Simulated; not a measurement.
# EuS (Fm-3m): notebook

The runs below take EuS through band structure, single point, equation of state, with HF.

Everything below comes from runs of the program. Logs are shortened: lines on timing, memory, paths and dates and some standing lists are left out, and cuts for length are marked.

**1. Starting point**

It takes space group Fm-3m (No. 225, cubic). The conventional cell has a = 5.957 Å, b = 5.957 Å, c = 5.957 Å, α = 90.00°, β = 90.00°, γ = 90.00°. Eu (site symmetry m-3m) is surrounded by 6 S at 2.98 Å. S (site symmetry m-3m) is surrounded by 6 Eu at 2.98 Å.

**2. Band structure, HF, collinear spin, ferromagnetic start**

The input, input.yaml:

```yaml
crystal:
  lattice:
    - [0.0, 2.9785, 2.9785]
    - [2.9785, 0.0, 2.9785]
    - [2.9785, 2.9785, 0.0]
  atoms:
    - { symbol: Eu, position: [0.0, 0.0, 0.0], spin: 7.0 }
    - { symbol: S, position: [0.5, 0.5, 0.5] }
hamiltonian:
  xc: hf
  pseudopotentials: { kind: paw }
magnetization:
  spin_polarized: true
kpoints:
  mp_grid: { grid: [5, 5, 5] }
  band_path:
    path:
      - [[0.0, 0.0, 0.0], [0.5, 0.0, 0.5], [0.5, 0.25, 0.75], [0.375, 0.375, 0.75], [0.0, 0.0, 0.0], [0.5, 0.5, 0.5], [0.625, 0.25, 0.625], [0.5, 0.25, 0.75], [0.5, 0.5, 0.5], [0.375, 0.375, 0.75]]
      - [[0.625, 0.25, 0.625], [0.5, 0.0, 0.5]]
    npoints: 4
scf:
  occupations: { method: fermi_dirac, width: 0.05 }
  n_extra_bands: 6
output:
  forces: true
  stress: true
  eigenvalues: true
  fatbands: false
```

Potentials or basis: built-in PAW.

Started as:

```console
> dft run input.yaml --threads 2 --pin off --max-ram 5632MiB --backend cpu --events-out ev --progress --plain --runs-dir out
```

Log:

```text
Warning: the band count 18 (scf.n_extra_bands) hosts the net moment |M| = 7.0000 μB (N_el = 23) but caps the reachable moment at 2·n_bands − N_el = 13.0000 μB, below the 19 bands that the automatic rule leaves for it — a moment growing past the seed, or the majority channel's smearing tail, pins there with fewer empty majority states than that count leaves; raise or omit scf.n_extra_bands unless the cap is intended
Warning: output.stress: scf.convergence.dr2_threshold = 1e-7 eV (the SCF's general default) is looser than the 2e-10 eV advised for a printed stress (1e-10 eV for each atom of the cell: 2). What an SCF threshold leaves in a stress goes as its square root, and in the free energy as the threshold itself, and one threshold admits the most on a small cell: of the crystals measured, under no hybrid functional and no lock of the moments, on runs that ended without the residual-converged pass, on stresses that held no estimate of that error, the worst erred by over 100 MPa in a component at 1e-7 eV an atom and by under 5 at 1e-10. Set scf.convergence.dr2_threshold to 2e-10 eV or tighter. The threshold is an SCF's pass mark: one that does not reach it within its budget of iterations ends unconverged, or closes short of it on a stop that the run arms, and scf.convergence.dr2_threshold's page says what that costs each kind of run
Warning: output.stress: scf.exx.energy_threshold = 1e-6 eV is looser than the 2e-8 eV advised for a stress under a hybrid functional (1e-8 eV for each atom of the cell: 2). Every SCF of the exchange loop can meet its threshold on dr2 while the loop round them stops early: no threshold on dr2 bounds what that leaves in the stress. Set scf.exx.energy_threshold to 2e-8 eV or tighter. The threshold is the loop's pass mark: a loop that does not reach it within its budget of cycles ends unconverged, and scf.exx.energy_threshold's page has the law
Warning: RAYON_NUM_THREADS=2 ignored (pool sized by the plan → 2); use --threads N
scf.n_extra_bands = 6 over 12 filled bands (N_el = 23.0): the run solves 18 bands
Engine: dft, aarch64-unknown-linux-gnu
Pseudopotentials: kind: paw
Pseudopotential: Eu, paw, valence charge 17, recommended cutoff 420 eV (normal), Eu.paw
Pseudopotential: S, paw, valence charge 6, recommended cutoff 420 eV (normal), S.paw
Functional definition: HF
  exchange = exact_x
  correlation = 0
Crystal: 2 atoms, lattice volume = 52.847 Å³
Basis set: ecut = 420 eV, 1037 PW (Γ)
Bands: 18, of which v1, the nominal top of the filled ones, is band 12 counted from 1 (11 counted from 0)
Symmetry: 48 space group operations
Space group: Fm-3m (ITA 225), of the structure as read, at distance tolerance 3.8e-5 Å
Magnetic group: BNS 225.116 (UNI 1618), of the structure as read, at distance tolerance 3.8e-5 Å
k-points: 10 of 125
Non-local potential: Eu, projectors of the file, l = 0: 3, l = 1: 2, l = 2: 2, l = 3: 3
Non-local potential: S, projectors of the file, l = 0: 2, l = 1: 2, l = 2: 2
PAW form: soft (Blöchl's): semilocal exchange-correlation on the pseudo side does not see the compensation charge
PAW frozen core: Eu, regenerated for the run's functional, and the local potential with it (the file was generated under x = pbe(κ = 0.804, μ = 0.2195149727645171), c = pbe(β = 0.06672455060314922))
PAW frozen core: S, regenerated for the run's functional, and the local potential with it (the file was generated under x = pbe(κ = 0.804, μ = 0.2195149727645171), c = pbe(β = 0.06672455060314922))
PAW one-centre angular grid: Eu, 590 points (default); XC on 64 Gauss nodes
PAW one-centre angular grid: S, 110 points (default); XC on 64 Gauss nodes
Initial density: superposition of atomic densities (chi_scale 0.1, normalization cell)
Starting moments: Σ|m| = 7 μB on 1 of 2 sites
Initial wavefunctions: pseudopotential atomic-orbital guess
Functional: x = pbe(κ = 0.804, μ = 0.2195149727645171), c = none, warm-up for x = 0 pbe(κ = 0.804, μ = 0.2195149727645171) + 1 exact, c = none
iter 1 solved again at ethr=1.23e-2 eV; its pass at ethr=1.00e-1 eV (dr2=2.82e0 eV) is discarded
SCF iter   1: F=—  HF=-9556.403166 eV  |F-HF|=—  |Δ(HF+E_count)|=         —  Δρ=2.76e-1 (↑2.76e-1 ↓2.13e-1)  dr2=2.75e0  dr2_m=2.88e1  M=7.000 μB ∫|m|=7.311 μB  β_m=1.00  ethr=1.23e-2  ⟨swp⟩=3.0  Hψ=1615  notcnv=0
preconditioner: auto → none  [insulator: Δε(μ)=0.280 eV  Ē_g=10.906 eV  σ=0.050 eV  W_gap=0.88  n_scr=14 (ndim 8)  ℏωp=23.4 eV  f_vac=0.000  D(μ)=0.09/eV (n_scr^D=0)]
SCF iter   2: F=—  HF=-9550.045862 eV  |F-HF|=—  |Δ(HF+E_count)|=    6.36e0  Δρ=2.48e-2 (↑1.14e-2 ↓2.48e-2)  dr2=4.17e-1  dr2_m=9.53e-2  M=6.905 μB ∫|m|=7.108 μB  β_m=1.00  ethr=1.20e-2  ⟨swp⟩=4.5  Hψ=1102  notcnv=0
SCF iter   3: F=—  HF=-9553.239773 eV  |F-HF|=—  |Δ(HF+E_count)|=    3.19e0  Δρ=2.95e-2 (↑2.95e-2 ↓5.71e-3)  dr2=3.93e-1  dr2_m=1.09e-1  M=7.000 μB ∫|m|=7.214 μB  β_m=1.00  ethr=1.81e-3  ⟨swp⟩=4.7  Hψ=1083  notcnv=0  defer=2
SCF iter   4: F=—  HF=-9555.875718 eV  |F-HF|=—  |Δ(HF+E_count)|=    2.64e0  Δρ=1.03e-2 (↑1.03e-2 ↓5.99e-3)  dr2=8.34e-2  dr2_m=9.39e-3  M=6.999 μB ∫|m|=7.183 μB  β_m=1.00  ethr=1.71e-3  ⟨swp⟩=4.8  Hψ=994  notcnv=0  defer=2
SCF iter   5: F=—  HF=-9557.343845 eV  |F-HF|=—  |Δ(HF+E_count)|=    1.47e0  Δρ=1.80e-2 (↑1.80e-2 ↓2.74e-3)  dr2=1.17e-1  dr2_m=5.06e-2  M=6.922 μB ∫|m|=7.097 μB  β_m=0.30  ethr=3.63e-4  ⟨swp⟩=6.0  Hψ=1305  notcnv=0  defer=2
SCF iter   6: F=—  HF=-9558.030824 eV  |F-HF|=—  |Δ(HF+E_count)|=   6.87e-1  Δρ=3.98e-3 (↑3.87e-3 ↓3.98e-3)  dr2=2.01e-2  dr2_m=1.70e-3  M=7.000 μB ∫|m|=7.180 μB  β_m=1.00  ethr=3.63e-4  ⟨swp⟩=5.2  Hψ=1051  notcnv=0
SCF iter   7: F=—  HF=-9558.462760 eV  |F-HF|=—  |Δ(HF+E_count)|=   4.32e-1  Δρ=2.03e-3 (↑1.92e-3 ↓2.03e-3)  dr2=5.12e-3  dr2_m=3.14e-4  M=6.999 μB ∫|m|=7.180 μB  β_m=1.00  ethr=8.74e-5  ⟨swp⟩=4.9  Hψ=976  notcnv=0
iter 8 solved again at ethr=9.65e-7 eV; its pass at ethr=2.23e-5 eV (dr2=2.22e-4 eV) is discarded
SCF iter   8: F=—  HF=-9558.641638 eV  |F-HF|=—  |Δ(HF+E_count)|=   1.79e-1  Δρ=1.53e-3 (↑1.53e-3 ↓9.50e-4)  dr2=2.38e-4  dr2_m=7.31e-4  M=6.998 μB ∫|m|=7.178 μB  β_m=0.30  ethr=9.65e-7  ⟨swp⟩=3.1  Hψ=1724  notcnv=0
Mixer restart at iter 8: flushing history
[... 65 lines left out ...]
SCF iter   9: F=—  HF=-9567.389211 eV  |F-HF|=—  |Δ(HF+E_count)|=   2.06e-4  Δρ=1.34e-4 (↑1.34e-4 ↓9.29e-5)  dr2=4.12e-5  dr2_m=6.16e-6  M=7.000 μB ∫|m|=7.128 μB  β_m=0.96  ethr=2.45e-8  ⟨swp⟩=5.0  Hψ=1100  notcnv=0
SCF iter  10: F=—  HF=-9567.389316 eV  |F-HF|=—  |Δ(HF+E_count)|=   1.04e-4  Δρ=9.45e-5 (↑9.45e-5 ↓8.60e-5)  dr2=2.02e-5  dr2_m=3.74e-6  M=7.000 μB ∫|m|=7.123 μB  β_m=0.50  ethr=1.00e-8  ⟨swp⟩=5.2  Hψ=1131  notcnv=0
SCF iter  11: F=-9567.389389 eV  HF=-9567.389390 eV  |F-HF|=9.36e-7  |Δ(HF+E_count)|=   7.43e-5  Δρ=5.97e-5 (↑5.97e-5 ↓4.40e-5)  dr2=7.11e-6  dr2_m=1.23e-6  M=7.000 μB ∫|m|=7.118 μB  ethr=2.65e-9  ⟨swp⟩=5.2  Hψ=1335  notcnv=0  defer=1
SCF 5 stopped early in 11 iterations: F = -9567.389389 eV  dr2 = 7.11e-6
hybrid outer 4: dexx = +4.451e-3 eV, tail = 2.17e-4 eV, Δε = 1.12e-1 eV (about 3.45e-2 eV left of the loop's levels)
Frozen-core exchange: fock
SCF iter   1: F=—  HF=-9567.389001 eV  |F-HF|=—  |Δ(HF+E_count)|=         —  Δρ=1.54e-4 (↑1.54e-4 ↓7.86e-5)  dr2=1.40e-5  dr2_m=5.88e-6  M=7.000 μB ∫|m|=7.118 μB  β_m=0.30  ethr=4.36e-6  ⟨swp⟩=4.0  Hψ=800  notcnv=0
preconditioner: auto → none  [insulator: Δε(μ)=8.689 eV  Ē_g=25.126 eV  σ=0.050 eV  W_gap=1.00  n_scr=14 (ndim 8)  ℏωp=23.4 eV  f_vac=0.016  D(μ)=0.00/eV (n_scr^D=0)]
SCF iter   2: F=—  HF=-9567.389023 eV  |F-HF|=—  |Δ(HF+E_count)|=   2.18e-5  Δρ=1.25e-4 (↑1.25e-4 ↓4.27e-5)  dr2=8.22e-6  dr2_m=3.03e-6  M=7.000 μB ∫|m|=7.118 μB  β_m=0.53  ethr=2.64e-8  ⟨swp⟩=4.7  Hψ=873  notcnv=0  defer=1
SCF iter   3: F=—  HF=-9567.389024 eV  |F-HF|=—  |Δ(HF+E_count)|=   1.18e-6  Δρ=2.35e-5 (↑1.88e-5 ↓2.35e-5)  dr2=1.25e-6  dr2_m=1.74e-7  M=7.000 μB ∫|m|=7.119 μB  β_m=0.56  ethr=2.64e-8  ⟨swp⟩=3.9  Hψ=777  notcnv=0  defer=4
SCF iter   4: F=—  HF=-9567.389026 eV  |F-HF|=—  |Δ(HF+E_count)|=   1.89e-6  Δρ=2.46e-5 (↑7.71e-6 ↓2.46e-5)  dr2=5.92e-7  dr2_m=9.45e-8  M=7.000 μB ∫|m|=7.119 μB  β_m=0.78  ethr=8.57e-10  ⟨swp⟩=4.8  Hψ=1150  notcnv=0  defer=1
SCF iter   5: F=—  HF=-9567.389026 eV  |F-HF|=—  |Δ(HF+E_count)|=   2.09e-7  Δρ=5.15e-6 (↑5.15e-6 ↓1.17e-6)  dr2=3.56e-8  dr2_m=3.52e-9  M=7.000 μB ∫|m|=7.119 μB  β_m=0.74  ethr=8.57e-10  ⟨swp⟩=4.5  Hψ=774  notcnv=0  defer=4
SCF iter   6: F=-9567.389026 eV  HF=-9567.389026 eV  |F-HF|=6.01e-9  |Δ(HF+E_count)|=   3.68e-9  Δρ=2.52e-6 (↑2.52e-6 ↓5.18e-7)  dr2=7.93e-9  dr2_m=6.74e-10  M=7.000 μB ∫|m|=7.119 μB  ethr=8.92e-11  ⟨swp⟩=4.0  Hψ=869  notcnv=0  defer=6
SCF 6 converged in 6 iterations: F = -9567.389026 eV  dr2 = 7.93e-9
  Residual-converged pass: ⟨swp⟩=3.4  Hψ=830  notcnv=0  max |occ|·‖R‖ = 2.4e-6 eV (tolerance 2.4e-6 eV)  dr2=7.94e-9  dr2_m=6.81e-10  dr2_onsite=4.49e-10  max |Δocc| = 0.0e0
hybrid outer 5: dexx = +5.314e-5 eV, tail = 1.55e-6 eV, magnetization grown 1.0059 times (not accepted), Δε = 8.30e-3 eV (about 1.47e-3 eV left of the loop's levels)
Frozen-core exchange: fock
SCF iter   1: F=—  HF=-9567.389024 eV  |F-HF|=—  |Δ(HF+E_count)|=         —  Δρ=7.33e-6 (↑7.33e-6 ↓2.39e-6)  dr2=5.52e-8  dr2_m=5.70e-9  M=7.000 μB ∫|m|=7.119 μB  β_m=0.30  ethr=1.33e-8  ⟨swp⟩=6.0  Hψ=903  notcnv=0
preconditioner: auto → none  [insulator: Δε(μ)=8.688 eV  Ē_g=25.126 eV  σ=0.050 eV  W_gap=1.00  n_scr=14 (ndim 8)  ℏωp=23.4 eV  f_vac=0.016  D(μ)=0.00/eV (n_scr^D=0)]
SCF iter   2: F=—  HF=-9567.389024 eV  |F-HF|=—  |Δ(HF+E_count)|=   9.78e-8  Δρ=6.07e-6 (↑6.07e-6 ↓2.71e-6)  dr2=2.12e-8  dr2_m=6.20e-9  M=7.000 μB ∫|m|=7.119 μB  β_m=0.48  ethr=1.28e-10  ⟨swp⟩=5.0  Hψ=957  notcnv=0  defer=1
SCF iter   3: F=-9567.389024 eV  HF=-9567.389024 eV  |F-HF|=2.06e-9  |Δ(HF+E_count)|=   2.90e-8  Δρ=2.86e-6 (↑1.65e-6 ↓2.86e-6)  dr2=3.71e-9  dr2_m=2.36e-9  M=7.000 μB ∫|m|=7.119 μB  ethr=6.17e-11  ⟨swp⟩=4.8  Hψ=968  notcnv=0  defer=1
SCF 7 converged in 3 iterations: F = -9567.389024 eV  dr2 = 3.71e-9
  Residual-converged pass: ⟨swp⟩=3.1  Hψ=627  notcnv=0  max |occ|·‖R‖ = 2.3e-6 eV (tolerance 2.4e-6 eV)  dr2=3.74e-9  dr2_m=2.36e-9  dr2_onsite=9.18e-10  max |Δocc| = 0.0e0
hybrid outer 6: dexx = +2.490e-7 eV, tail = 3.08e-8 eV, Δε = 5.50e-4 eV (about 1.69e-4 eV left of the loop's levels), ΔF = 3.81e-30 eV/Å (tail 5.78e-30)
NSCF: frozen V_eff on 42 k-points
this state was not tested for a lower state beside it, because the functional holds exact exchange (a hybrid, or Hartree-Fock), whose exchange loop this test does not read (fock_operator); the stability check (scf.self_checks: high) cannot read this state: a pseudopotential is PAW: the check reads norm-conserving sets alone
hybrid SCF converged: 6 outer / 35 inner (+20 warm-up), last move |dexx| = 2.49e-7 eV, tail = 3.08e-8 eV
Magnetization: 7.0000 μB (15.0000 up, 8.0000 down)
Absolute magnetization: 7.1190 μB (∫|ρ↑−ρ↓|, with the PAW one-centre terms)
Spin contamination: 0.0107 ħ² per cell (⟨S²⟩ above its minimum at these occupations)
Per-site moments (μB) at R_I (Å): [(6.988114492376214, 1.22863125), (-0.058312251822428045, 1.22863125)]
Free energy (F): -9567.389024 eV
Frozen-core exchange: fock
Harris-Foulkes:  -9567.389024 eV  (|F-HF|=2.06e-9)
Internal energy: -9567.389024 eV  (E = F + TS)
E sigma→0 (E₀):  -9567.389024 eV
Fermi energy:    9.587164 eV
--- Per-component energies (eV) ---
  E_band       = -155.613223
  E_kinetic    = 444.589634
  E_local      = -2173.404988  (includes V_loc(G=0)·N_el)
  E_nonlocal   = 518.690674
  E_hartree    = 872.584986
  E_xc         = 0.000000
  E_vxc        = 0.000000  (∫ρ·V_xc dr)
  E_exx        = -297.722713  (= α·E_x^exact, valence–valence)
  E_paw        = -6863.269060  (= ΣΔE_a)
  E_vpaw       = -95.213189  (= ΣTr[D̂ρ^β])
  E_aug_tail   = 0.000001  (compensation charges beyond the density's cutoff)
  E_ewald      = -2069.644683
  E_core_change = 0.787124  (= ΣΔE_core)
  E_smearing   = -0.000000  (= −TS)
  E_closure    = 0.000000  (closes the sum)
  Σ components = -9567.389024   (vs F -9567.389024, Δ=0.00e0)
--- Forces (eV/Å), atoms counted from 1 ---
  atom   1  Eu    -0.00000000     0.00000000    -0.00000000
  atom   2  S      0.00000000     0.00000000    -0.00000000
  max |Σ_I F_I| component: 4.21e-30 eV/Å
--- Stress (GPa, compression-positive) ---
        9.309960       0.000000      -0.000000
        0.000000       9.309960      -0.000000
       -0.000000       0.000000       9.309960
  P = ⅓ Tr σ = 9.3100 GPa (93.100 kbar)
--- Band table (eV; the first three rows and the last of 20) ---
  k-point 0 ↑: bands = ["-41.6417", "-15.8263", "-15.8263", "-15.8263", "-10.5685", "1.0013", "1.0013", "1.0013", "1.2155", "1.2955", "1.2955", "1.2955", "5.2606", "5.2606", "5.2606", "16.1066", "16.3470", "16.3470"]
  k-point 1 ↑: bands = ["-41.6336", "-16.0903", "-15.8314", "-15.8314", "-10.0814", "0.9907", "1.0624", "1.0624", "1.2313", "1.2720", "1.2720", "1.2955", "3.7610", "4.4832", "4.4832", "16.3775", "17.1939", "17.1939"]
  k-point 2 ↑: bands = ["-41.6204", "-16.4552", "-15.8397", "-15.8397", "-9.3087", "1.0665", "1.2042", "1.2042", "1.2420", "1.2420", "1.2564", "1.2947", "1.7897", "3.4122", "3.4122", "17.2962", "19.2719", "19.2719"]
  k-point 9 ↓: bands = ["-37.1239", "-13.1581", "-12.6270", "-12.5307", "-9.4082", "2.6455", "3.3849", "3.6903", "16.6320", "18.8178", "20.1480", "22.0687", "22.1119", "23.2395", "24.8327", "25.0948", "26.1260", "28.1750"]
```

Wall time 5.8 min (2 threads of Arm Neoverse V2, shared host); peak memory 1.2 GiB.

What came out:

```
Free energy             : -9567.3890 eV
Pressure                : 9.3 GPa
Band gap on the k mesh  : 8.69 eV, indirect (least direct gap 9.46 eV)
Band gap along the path : 8.51 eV, indirect (least direct gap 9.31 eV)
Net moment              : 7.00 μB per cell
Absolute moment         : 7.12 μB per cell
Site moments            : Eu +6.99; S -0.06 μB
```

Levels at the corners of the path, in eV from the valence-band top:
Spin up:
| point | band 12 | band 13 | band 14 | band 15 | band 16 | band 17 | band 18 |
| --- | --- | --- | --- | --- | --- | --- | --- |
| Γ | -3.97 | 0.00 | 0.00 | 0.00 | 10.85 | 11.09 | 11.09 |
| X | -3.98 | -2.42 | -0.80 | -0.80 | 8.51 | 13.70 | 13.77 |
| W | -3.98 | -2.14 | -1.89 | -1.89 | 11.83 | 11.83 | 14.21 |
| K | -3.98 | -2.20 | -2.18 | -1.41 | 10.28 | 14.27 | 14.89 |
| Γ | -3.97 | 0.00 | 0.00 | 0.00 | 10.85 | 11.09 | 11.09 |
| L | -3.97 | -3.95 | -2.02 | -2.02 | 12.50 | 13.97 | 14.73 |
| U | -3.98 | -2.20 | -2.18 | -1.41 | 10.28 | 14.27 | 14.89 |
| W | -3.98 | -2.14 | -1.89 | -1.89 | 11.83 | 11.83 | 14.21 |
| L | -3.97 | -3.95 | -2.02 | -2.02 | 12.50 | 13.97 | 14.73 |
| K | -3.98 | -2.20 | -2.18 | -1.41 | 10.28 | 14.27 | 14.89 |
| U | -3.98 | -2.20 | -2.18 | -1.41 | 10.28 | 14.27 | 14.89 |
| X | -3.98 | -2.42 | -0.80 | -0.80 | 8.51 | 13.70 | 13.77 |
Spin down:
```csv
point,band 4,band 5,band 6,band 7,band 8,band 9,band 10,band 11,band 12,band 13
Γ,-17.57,-15.94,-0.57,-0.57,-0.57,11.12,11.82,11.82,11.82,13.13
X,-17.79,-15.48,-2.10,-1.06,-1.06,9.09,14.22,14.90,16.98,17.56
W,-17.97,-14.77,-2.35,-1.77,-1.77,12.24,12.24,14.94,16.13,17.65
K,-17.72,-14.81,-2.27,-1.96,-1.56,10.74,14.72,15.56,16.21,16.64
Γ,-17.57,-15.94,-0.57,-0.57,-0.57,11.12,11.82,11.82,11.82,13.13
L,-17.59,-13.86,-3.87,-2.05,-2.05,12.70,14.67,15.90,15.90,16.94
U,-17.72,-14.81,-2.27,-1.96,-1.56,10.74,14.72,15.56,16.21,16.64
W,-17.97,-14.77,-2.35,-1.77,-1.77,12.24,12.24,14.94,16.13,17.65
L,-17.59,-13.86,-3.87,-2.05,-2.05,12.70,14.67,15.90,15.90,16.94
K,-17.72,-14.81,-2.27,-1.96,-1.56,10.74,14.72,15.56,16.21,16.64
U,-17.72,-14.81,-2.27,-1.96,-1.56,10.74,14.72,15.56,16.21,16.64
X,-17.79,-15.48,-2.10,-1.06,-1.06,9.09,14.22,14.90,16.98,17.56
```

Caveat: the magnetic or orbital state may not be the lowest; the k mesh misses the band edges, so the gap on the mesh is wider than the one along the path; spin-orbit coupling is left out, which moves the levels of the heavy elements; a cell with one magnetic atom can't hold antiferromagnetic order, which such compounds often take; the PAW data sets come from PBE, with cores solved anew for the run's functional, which leaves a small shift of forces and pressure; the thresholds are loose for stress.

**3. Single point, HF, collinear spin, ferromagnetic start, 24.84 Å³/atom (volume scaled by 0.94)**

The input, input.yaml:

```yaml
crystal:
  lattice:
    - [0.0, 2.9176972248, 2.9176972248]
    - [2.9176972248, 0.0, 2.9176972248]
    - [2.9176972248, 2.9176972248, 0.0]
  atoms:
    - { symbol: Eu, position: [0.0, 0.0, 0.0], spin: 7.0 }
    - { symbol: S, position: [0.5, 0.5, 0.5] }
hamiltonian:
  xc: hf
  pseudopotentials: { kind: paw }
magnetization:
  spin_polarized: true
kpoints:
  mp_grid: { grid: [4, 4, 4] }
scf:
  occupations: { method: fermi_dirac, width: 0.05 }
output:
  forces: true
  stress: true
  eigenvalues: true
```

Potentials or basis: built-in PAW.

Started as:

```console
> dft run input.yaml --threads 2 --pin off --max-ram 5632MiB --backend cpu --events-out ev --progress --plain --runs-dir out
```

It took 24 s on 2 threads of Arm Neoverse V2, shared host; peak memory 0.67 GiB.

It converged, with:

| Quantity | Value |
| --- | --- |
| Free energy | -9567.1479 eV |
| Pressure | 15.1 GPa |
| Band gap on the k mesh | 8.26 eV, indirect (least direct gap 9.08 eV) |
| Net moment | 7.00 μB per cell |
| Absolute moment | 7.12 μB per cell |
| Site moments | Eu +6.98; S -0.06 μB |

Caveat: the k mesh is coarse (spacing up to 0.47 Å⁻¹), so the values aren't converged, least of all with exact exchange; the magnetic or orbital state may not be the lowest; spin-orbit coupling is left out, which moves the levels of the heavy elements; a cell with one magnetic atom can't hold antiferromagnetic order, which such compounds often take; the PAW data sets come from PBE, with cores solved anew for the run's functional, which leaves a small shift of forces and pressure; the thresholds are loose for stress.

**4. Single point, HF, collinear spin, ferromagnetic start, 25.37 Å³/atom (volume scaled by 0.96)**

input.yaml, as its differences from that of step 3:

```diff
@@ -2,5 +2,5 @@
   lattice:
-    - [0.0, 2.9176972248, 2.9176972248]
-    - [2.9176972248, 0.0, 2.9176972248]
-    - [2.9176972248, 2.9176972248, 0.0]
+    - [0.0, 2.9382450654, 2.9382450654]
+    - [2.9382450654, 0.0, 2.9382450654]
+    - [2.9382450654, 2.9382450654, 0.0]
   atoms:
```

Started as:

```console
> dft run input.yaml --threads 2 --pin off --max-ram 5632MiB --backend cpu --events-out ev --progress --plain --runs-dir out
```

It took 24 s on 2 threads of Arm Neoverse V2, shared host; peak memory 0.67 GiB.

It converged, with:

| Item | Value |
| --- | --- |
| Free energy | -9567.2402 eV |
| Pressure | 13.0 GPa |
| Band gap on the k mesh | 8.36 eV, indirect (least direct gap 9.17 eV) |
| Net moment | 7.00 μB per cell |
| Absolute moment | 7.12 μB per cell |
| Site moments | Eu +6.98; S -0.06 μB |

Caveat: the k mesh is coarse (spacing up to 0.46 Å⁻¹), so the values aren't converged, least of all with exact exchange; the magnetic or orbital state may not be the lowest; spin-orbit coupling is left out, which moves the levels of the heavy elements; a cell with one magnetic atom can't hold antiferromagnetic order, which such compounds often take; the PAW data sets come from PBE, with cores solved anew for the run's functional, which leaves a small shift of forces and pressure; the thresholds are loose for stress.

[end of part 1 of 2]
